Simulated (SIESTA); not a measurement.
**BaZn2As2 under changes of volume**

One of the cells (22.983 Å³/atom); the others are scaled copies at fixed shape and fractional positions:

```xyz
5
Lattice="-2.0538 2.0538 6.8110 2.0538 -2.0538 6.8110 2.0538 2.0538 -6.8110" Properties=species:S:1:pos:R:3 pbc="T T T"
Ba    0.0000    0.0000    0.0000
As    0.0000    0.0000    4.9228
As    0.0000    0.0000    8.6991
Zn    2.0538    0.0000    3.4055
Zn    0.0000    2.0538    3.4055
```

The cell is a database's computed one.

- Program: SIESTA 5.4.2
- Functional: PBEsol
- Potentials or basis: PseudoDojo 0.4 standard (PBEsol files)
- Basis: DZP (energy shift 0.003 Ry; two zetas on semicore shells; d shell added on Ba)
- Grid cutoff: 800 Ry
- Energy shift: 0.003 Ry
- k mesh: 7 × 7 × 7
- Occupations: fermi-dirac, width 0.05 eV
- Spin: no spin polarisation

```csv
volume (Å³/atom),energy over the lowest point (meV/atom),pressure (GPa),largest force (eV/Å)
21.604,8.37,3.9,0.919
22.064,4.58,2.1,0.734
22.523,0.53,0.8,0.593
22.983,0.00,-0.4,0.490
23.443,3.01,-1.6,0.361
23.902,?,?,?
24.362,29.59,-3.8,0.129
```

What does the run at 23.902 Å³/atom give?

Energy over the lowest point 20.02 meV/atom; pressure -2.9 GPa; largest force 0.226 eV/Å.

The energies don't lie on one smooth curve, so no fit is given. The run at 23.902 Å³/atom lies farthest off, from a change of basis, grid or state.

Energies are extrapolated to zero smearing.

Caveats: this set's barium file shifts pressures by up to 1 GPa against other sets; short orbitals over semicore shells can move pressures by several GPa; the basis of atomic orbitals isn't converged, which shifts pressures, moduli and gaps.

Run times: 7 timed runs behind this (PBEsol single point; inputs of 5 atoms) took 1.7 to 3.7 min of wall time each (median 1.9 min), on one thread of Intel Xeon 6975P-C (Granite Rapids). Launch command of the longest: `siesta BaZn2As2.fdf > BaZn2As2.out 2>&1`. The hosts were shared with other jobs.
